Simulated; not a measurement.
## Tl on a Si site in Si

The calculation used DFT PBE, scalar-relativistic, plane waves, PAW. Settings: 420 eV cutoff, 3×3×3 k-mesh, Gaussian smearing of 0.01 eV, collinear spin in charge 0 alone.

Host crystal, relaxed:

```
CELL_PARAMETERS angstrom
0.00000 2.73505 2.73505
2.73505 0.00000 2.73505
2.73505 2.73505 0.00000
ATOMIC_POSITIONS crystal
Si 0.75000 0.75000 0.75000
Si 0.50000 0.50000 0.50000
```

Supercell of 32 atoms, rows in host cell vectors: -1 3 -1; 3 -1 -1; -1 -1 -1. Atoms relax at the host's cell from a start displaced at random by 0.06 Å near the defect, so other minima may exist. The cell is small, so energies carry finite-size errors of tenths of an eV. The host's Kohn–Sham gap is 0.61 eV. Atoms are taken from and returned to the elements' standard states. Charged cells are corrected for image charges with the computed static dielectric tensor (mean 13.0) and aligned with the host's potential at far atoms (alignment terms reach 0.38 eV; the program doubts the alignment in some charges, where it is up to 0.38 eV). No band-filling term is added, and the Fermi level counts from the host's valence band top.

Spin-orbit coupling is left out, which matters for the bands and energies of heavy elements. Starting moments were lost in some runs.

Defect: Tl on a Si site set at (0.750, 0.750, 0.750) of the host cell. Before relaxation its nearest neighbours are 4 Si at 2.37 Å.

```tsv
charge	E_f at the valence band top (eV)	over the neutral state (eV)	moment (μB)	largest move (Å)	atoms near the site
0	2.01	0.00	0.00	0.19	2 Si at 2.55 Å, 2 Si at 2.56 Å
-1	2.29	0.28	0.00	0.17	4 Si at 2.54 Å
```

Among the charges computed the stable one is 0 at the valence band top, changing to -1 at 0.28 eV. In charge 0 the cell has partly filled bands: a level of the defect may be part filled, the carrier may sit in the host's bands, or levels may cross between the k points, so transitions that involve it are doubtful. Without the alignment that the program doubts, the level (0/-1) would lie at 0.66 eV, outside the gap, so these runs don't decide whether the defect changes charge there.

Cost: 3 runs of about 38 core-minutes in all, on Intel Xeon Processor @ 2.70GHz (shared hosts).